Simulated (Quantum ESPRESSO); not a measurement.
**PbSe (Fm-3m): a volume series of phonon spectra**

Which modes of PbSe drive its thermal expansion?

Measurements to reproduce:
- heat capacity C_P per formula unit 50 J/mol/K near room temperature (given in “The role of ionized impurity scattering on the thermoelectric performances of rock salt AgPbmSnSe2+m”, 2016, arxiv:1604.03822)

Program: Quantum ESPRESSO 7.5. Level of theory: DFT LDA, scalar-relativistic, plane waves, GBRV ultrasoft pseudopotentials. Results are calculated unless marked as measured.

### Step 1. The structure

Symmetry: Fm-3m, No. 225, cubic system. Conventional cell: a = 6.121 Å, b = 6.121 Å, c = 6.121 Å, α = 90.00°, β = 90.00°, γ = 90.00°. Nearest to Pb lie 6 Se at 3.06 Å. Nearest to Se lie 6 Pb at 3.06 Å. Farther neighbours and most contacts between anions are not listed.

Coordinates:

```cif
data_structure
_symmetry_space_group_name_H-M 'Fm-3m'
_symmetry_Int_Tables_number 225
_cell_length_a 6.1213
_cell_length_b 6.1213
_cell_length_c 6.1213
_cell_angle_alpha 90.000
_cell_angle_beta 90.000
_cell_angle_gamma 90.000
_cell_volume 229.37
loop_
_atom_site_label
_atom_site_type_symbol
_atom_site_symmetry_multiplicity
_atom_site_Wyckoff_symbol
_atom_site_fract_x
_atom_site_fract_y
_atom_site_fract_z
_atom_site_occupancy
Pb1 Pb 4 a 0.00000 0.00000 0.00000 1
Se1 Se 4 b 0.50000 0.00000 0.00000 1
```

### Step 2. Probe on a coarse mesh

Before spending time, one coarse run tells the gap and the pressure of the starting cell.

probe.in reads:

```
&control
   calculation = 'scf'
   prefix = 'x'
   outdir = './tmp'
   pseudo_dir = './pseudo'
   tprnfor = .true.
   tstress = .true.
   verbosity = 'high'
/
&system
   ibrav = 0
   nat = 2
   ntyp = 2
   ecutwfc = 40.0
   ecutrho = 240.0
   occupations = 'smearing'
   smearing = 'gaussian'
   degauss = 0.01
/
&electrons
   conv_thr = 1.0d-07
   mixing_beta = 0.7
   electron_maxstep = 100
/
ATOMIC_SPECIES
 Pb    207.2000  Pb.upf
 Se     78.9710  Se.upf
CELL_PARAMETERS angstrom
     0.000000000    3.060650000    3.060650000
     3.060650000    0.000000000    3.060650000
     3.060650000    3.060650000    0.000000000
ATOMIC_POSITIONS crystal
 Pb     0.000000000   0.000000000   0.000000000
 Se     0.500000000   0.500000000   0.500000000
K_POINTS automatic
 6 6 6 0 0 0
```

On the command line:

```
> OMP_NUM_THREADS=1 mpirun -n 4 pw.x -nk 4 -in probe.in > probe.out
```

The program printed:

```text
Program PWSCF v.7.5

     This program is part of the open-source Quantum ESPRESSO suite
     for quantum simulation of materials; please cite
         "P. Giannozzi et al., J. Phys.:Condens. Matter 21 395502 (2009);
         "P. Giannozzi et al., J. Phys.:Condens. Matter 29 465901 (2017);
         "P. Giannozzi et al., J. Chem. Phys. 152 154105 (2020);
     in publications or presentations arising from this work. More details at

     Message from routine setup:
     using ibrav=0 with symmetry is DISCOURAGED, use correct ibrav instead

     G-vector sticks info
     --------------------
     sticks:   dense  smooth     PW     G-vecs:    dense   smooth      PW
     Sum        1111     745    223                24309    13323    2229

     Using Slab Decomposition

     bravais-lattice index     =            0
     lattice parameter (alat)  =       8.1795  a.u.
     unit-cell volume          =     386.9614 (a.u.)^3
     number of atoms/cell      =            2
     number of atomic types    =            2
     number of electrons       =        20.00
     number of Kohn-Sham states=           14
     kinetic-energy cutoff     =      40.0000  Ry
     charge density cutoff     =     240.0000  Ry
     scf convergence threshold =      1.0E-07
     mixing beta               =       0.7000
     number of iterations used =            8  plain     mixing
     Exchange-correlation= SLA  PZ   NOGX NOGC
                           (   1   1   0   0   0   0   0)

     celldm(1)=   8.179515  celldm(2)=   0.000000  celldm(3)=   0.000000
     celldm(4)=   0.000000  celldm(5)=   0.000000  celldm(6)=   0.000000

     crystal axes: (cart. coord. in units of alat)
               a(1) = (   0.000000   0.707107   0.707107 )
               a(2) = (   0.707107   0.000000   0.707107 )
               a(3) = (   0.707107   0.707107   0.000000 )

     reciprocal axes: (cart. coord. in units 2 pi/alat)
               b(1) = ( -0.707107  0.707107  0.707107 )
               b(2) = (  0.707107 -0.707107  0.707107 )
               b(3) = (  0.707107  0.707107 -0.707107 )

     PseudoPot. # 1 for Pb read from file:
     ./pseudo/Pb.upf
     Pseudo is Ultrasoft + core correction, Zval = 14.0
     Using radial grid of  899 points,  6 beta functions with:
                l(1) =   0
                l(2) =   0
                l(3) =   1
                l(4) =   1
                l(5) =   2
                l(6) =   2
     Q(r) pseudized with  6 coefficients,  rinner =    1.000   1.000   1.000
                                                       1.000   1.000

     PseudoPot. # 2 for Se read from file:
     ./pseudo/Se.upf
     Pseudo is Ultrasoft + core correction, Zval =  6.0
     Using radial grid of  877 points,  6 beta functions with:
                l(1) =   0
                l(2) =   0
                l(3) =   1
                l(4) =   1
                l(5) =   2
                l(6) =   2
     Q(r) pseudized with  8 coefficients,  rinner =    1.300   1.300   1.300
                                                       1.300   1.300

     atomic species   valence    mass     pseudopotential
     Pb               14.00   207.20000     Pb( 1.00)
     Se                6.00    78.97100     Se( 1.00)

     48 Sym. Ops., with inversion, found

                                    s                        frac. trans.

      isym =  1     identity

 cryst.   s( 1) = (     1          0          0      )
                  (     0          1          0      )
                  (     0          0          1      )

 cart.    s( 1) = (  1.0000000 -0.0000000  0.0000000 )
                  ( -0.0000000  1.0000000  0.0000000 )
                  ( -0.0000000  0.0000000  1.0000000 )

      isym =  2     180 deg rotation - cart. axis [0,0,1]

 cryst.   s( 2) = (     0          1         -1      )
                  (     1          0         -1      )
                  (     0          0         -1      )

 cart.    s( 2) = ( -1.0000000  0.0000000  0.0000000 )
                  (  0.0000000 -1.0000000  0.0000000 )
                  (  0.0000000 -0.0000000  1.0000000 )

      isym =  3     180 deg rotation - cart. axis [0,1,0]

 cryst.   s( 3) = (     0         -1          1      )
                  (     0         -1          0      )
                  (     1         -1          0      )

 cart.    s( 3) = ( -1.0000000 -0.0000000 -0.0000000 )
                  (  0.0000000  1.0000000 -0.0000000 )
                  (  0.0000000  0.0000000 -1.0000000 )

      isym =  4     180 deg rotation - cart. axis [1,0,0]

 cryst.   s( 4) = (    -1          0          0      )
                  (    -1          0          1      )
                  (    -1          1          0      )

 cart.    s( 4) = (  1.0000000  0.0000000 -0.0000000 )
                  ( -0.0000000 -1.0000000 -0.0000000 )
                  ( -0.0000000 -0.0000000 -1.0000000 )

      isym =  5     180 deg rotation - cart. axis [1,1,0]

 cryst.   s( 5) = (    -1          0          1      )
[...]
cart.    s( 5) = ( -0.0000000  1.0000000 -0.0000000 )
[...]
isym =  6     180 deg rotation - cart. axis [1,-1,0]

 cryst.   s( 6) = (     0         -1          0      )
[...]
cart.    s( 6) = (  0.0000000 -1.0000000 -0.0000000 )
[...]
isym =  7      90 deg rotation - cart. axis [0,0,-1]

 cryst.   s( 7) = (     0          1          0      )
[...]
cart.    s( 7) = (  0.0000000  1.0000000  0.0000000 )
[...]
isym =  8      90 deg rotation - cart. axis [0,0,1]

 cryst.   s( 8) = (     1          0         -1      )
[...]
cart.    s( 8) = ( -0.0000000 -1.0000000  0.0000000 )
[...]
isym =  9     180 deg rotation - cart. axis [1,0,1]

 cryst.   s( 9) = (    -1          1          0      )
[...]
cart.    s( 9) = (  0.0000000  0.0000000  1.0000000 )
[...]
isym = 10     180 deg rotation - cart. axis [-1,0,1]

 cryst.   s(10) = (     0          0         -1      )
[...]
cart.    s(10) = ( -0.0000000  0.0000000 -1.0000000 )
[...]
isym = 11      90 deg rotation - cart. axis [0,1,0]

 cryst.   s(11) = (     0          0          1      )
[...]
cart.    s(11) = ( -0.0000000 -0.0000000  1.0000000 )
[...]
isym = 12      90 deg rotation - cart. axis [0,-1,0]

 cryst.   s(12) = (     1         -1          0      )
[...]
5.5962   7.0142   9.7416  12.3096  12.3096  12.9892

     occupation numbers
     1.0000   1.0000   1.0000   1.0000   1.0000   1.0000   1.0000   1.0000
     1.0000   1.0000   0.0000   0.0000   0.0000   0.0000

          k = 0.3536 0.1179-0.1179 (  1651 PWs)   bands (ev):

    -8.9272  -8.8879  -8.8866  -8.8635  -8.8566  -5.0912  -0.0230   5.4574
     5.4814   6.4586   9.7442  11.4171  11.6344  13.3152

     occupation numbers
     1.0000   1.0000   1.0000   1.0000   1.0000   1.0000   1.0000   1.0000
     1.0000   1.0000   0.0000   0.0000   0.0000   0.0000

          k =-0.2357-0.4714 0.4714 (  1653 PWs)   bands (ev):

    -8.9345  -8.8979  -8.8791  -8.8589  -8.8485  -4.6449  -0.7815   5.0554
     5.7439   6.3868   9.5776  10.5161  11.2190  14.7477

     occupation numbers
     1.0000   1.0000   1.0000   1.0000   1.0000   1.0000   1.0000   1.0000
     1.0000   1.0000   0.0000   0.0000   0.0000   0.0000

          k =-0.1179-0.3536 0.3536 (  1644 PWs)   bands (ev):

    -8.9212  -8.9028  -8.8763  -8.8587  -8.8574  -4.7655  -0.6556   4.7405
     6.2894   7.1386   8.8985   9.8059  11.7165  15.1908

     occupation numbers
     1.0000   1.0000   1.0000   1.0000   1.0000   1.0000   1.0000   1.0000
     1.0000   1.0000   0.0000   0.0000   0.0000   0.0000

          k = 0.0000-0.2357 0.2357 (  1646 PWs)   bands (ev):

[...]
occupation numbers
[...]
k = 0.4714 0.0000-0.0000 (  1668 PWs)   bands (ev):

[...]
occupation numbers
[...]
k =-0.1179-0.5893 0.5893 (  1662 PWs)   bands (ev):

[...]
occupation numbers
[...]
k =-0.0000-0.4714 0.4714 (  1668 PWs)   bands (ev):

[...]
occupation numbers
[...]
k =-0.7071 0.0000 0.0000 (  1660 PWs)   bands (ev):

    -9.0185  -8.9032  -8.8656  -8.8382  -8.8382  -4.3555   0.3294   2.8334
[...]
occupation numbers
     1.0000   1.0000   1.0000   1.0000   1.0000   1.0000   1.0000   1.0000
[...]
k =-0.2357-0.4714 0.7071 (  1657 PWs)   bands (ev):

    -8.9529  -8.8878  -8.8848  -8.8560  -8.8507  -4.6774  -0.3427   4.3847
[...]
occupation numbers
     1.0000   1.0000   1.0000   1.0000   1.0000   1.0000   1.0000   1.0000
     1.0000   1.0000   0.0000   0.0000   0.0000   0.0000

          k =-0.1179-0.3536 0.5893 (  1652 PWs)   bands (ev):

    -8.9625  -8.8915  -8.8715  -8.8678  -8.8440  -4.4323  -0.5341   4.0490
     4.2593   7.0282   9.3657  12.0511  12.4337  15.1861

     occupation numbers
     1.0000   1.0000   1.0000   1.0000   1.0000   1.0000   1.0000   1.0000
     1.0000   1.0000   0.0000   0.0000   0.0000   0.0000

          k =-0.7071 0.2357 0.0000 (  1646 PWs)   bands (ev):

    -8.9916  -8.8876  -8.8792  -8.8552  -8.8382  -4.3338  -0.1557   3.1931
     4.0545   6.2010  10.6981  12.1555  13.2403  14.2961

     occupation numbers
     1.0000   1.0000   1.0000   1.0000   1.0000   1.0000   1.0000   1.0000
     1.0000   1.0000   0.0000   0.0000   0.0000   0.0000

     the Fermi energy is     7.9064 ev

!    total energy              =    -207.29383130 Ry
     estimated scf accuracy    <       0.00000002 Ry
     smearing contrib. (-TS)   =      -0.00012946 Ry
     internal energy E=F+TS    =    -207.29370185 Ry

     The total energy is F=E-TS. E is the sum of the following terms:
     one-electron contribution =     -39.78771733 Ry
     hartree contribution      =      32.66011659 Ry
     xc contribution           =     -92.38529740 Ry
     ewald contribution        =    -107.78080371 Ry

     convergence has been achieved in   7 iterations

     negative rho (up, down):  1.519E-02 0.000E+00

     Forces acting on atoms (cartesian axes, Ry/au):

     atom    1 type  1   force =    -0.00000000    0.00000000   -0.00000000
     atom    2 type  2   force =     0.00000000   -0.00000000    0.00000000
     The non-local contrib.  to forces
     atom    1 type  1   force =     0.00000000    0.00000000    0.00000000
     atom    2 type  2   force =    -0.00000000    0.00000000   -0.00000000
     The ionic contribution  to forces
     atom    1 type  1   force =    -0.00000000   -0.00000000   -0.00000000
     atom    2 type  2   force =    -0.00000000    0.00000000   -0.00000000
     The local contribution  to forces
     atom    1 type  1   force =     0.00000000    0.00000000    0.00000000
     atom    2 type  2   force =     0.00000000    0.00000000    0.00000000
     The core correction contribution to forces
     atom    1 type  1   force =    -0.00000000   -0.00000000    0.00000000
     atom    2 type  2   force =     0.00000000    0.00000000    0.00000000
     The Hubbard contrib.    to forces
     atom    1 type  1   force =     0.00000000    0.00000000    0.00000000
     atom    2 type  2   force =     0.00000000    0.00000000    0.00000000
     The SCF correction term to forces
     atom    1 type  1   force =    -0.00000000    0.00000000    0.00000000
     atom    2 type  2   force =     0.00000000    0.00000000    0.00000000

     Total force =     0.000000     Total SCF correction =     0.000000

     Computing stress (Cartesian axis) and pressure

     negative rho (up, down):  1.519E-02 0.000E+00
          total   stress  (Ry/bohr**3)                   (kbar)     P=      -23.13
  -0.00015720   0.00000000   0.00000000          -23.13        0.00        0.00
   0.00000000  -0.00015720   0.00000000            0.00      -23.13        0.00
   0.00000000   0.00000000  -0.00015720            0.00        0.00      -23.13

     kinetic stress (kbar)   8144.31      0.00     -0.00
                                0.00   8144.31      0.00
                               -0.00      0.00   8144.31

     local   stress (kbar)   -223.18     -0.00      0.00
                               -0.00   -223.18      0.00
                                0.00      0.00   -223.18

     nonloc. stress (kbar)   5800.72      0.00      0.00
                                0.00   5800.72      0.00
                                0.00      0.00   5800.72

     hartree stress (kbar)   4138.63      0.00      0.00
                                0.00   4138.63     -0.00
                                0.00     -0.00   4138.63

     exc-cor stress (kbar)  23567.07      0.00      0.00
                                0.00  23567.07      0.00
                                0.00      0.00  23567.07

     corecor stress (kbar) -27792.88     -0.00      0.00
                               -0.00 -27792.88      0.00
                                0.00      0.00 -27792.88

     ewald   stress (kbar) -13657.78      0.00      0.00
                                0.00 -13657.78      0.00
                                0.00      0.00 -13657.78

     hubbard stress (kbar)      0.00      0.00      0.00
                                0.00      0.00      0.00
                                0.00      0.00      0.00

     DFT-D   stress (kbar)      0.00      0.00      0.00
[...]
XDM     stress (kbar)      0.00      0.00      0.00
[...]
dft-nl  stress (kbar)      0.00      0.00      0.00
                                0.00      0.00      0.00
                                0.00      0.00      0.00

     TS-vdW  stress (kbar)      0.00      0.00      0.00
                                0.00      0.00      0.00
                                0.00      0.00      0.00

     MDB     stress (kbar)      0.00      0.00      0.00
                                0.00      0.00      0.00
                                0.00      0.00      0.00

     3D-RISM stress (kbar)      0.00      0.00      0.00
                                0.00      0.00      0.00
                                0.00      0.00      0.00

     Writing all to output data dir ./tmp/x.save/ :
     XML data file, charge density, pseudopotentials, collected wavefunctions

   JOB DONE.
```

It took 2.8 s on 4 MPI ranks of Arm Neoverse V2, shared host; 11 s of CPU time.

This step gave:

```yaml
volume_per_atom: 28.67 Å³
pressure: -2.313 GPa
gap_on_the_k_mesh: 0.1883 eV
```

The start is under -2.3 GPa at this level and looks like an insulator or semiconductor on this mesh.

[end of part 1 of 7]

[Logs are printed without paths, hosts, clocks, repeated set-up lines and the standing remarks that a program may print on its own settings, such as how far it seeks lower states.]

[Hosts, paths, dates, database ids (printed as entryN), source tags and the programs' standing remarks are cut or masked in the printed files.]

[A step with changed settings may run another functional than the one named; its input shows which.]

[Of the runs on displaced cells, only some may be shown.]
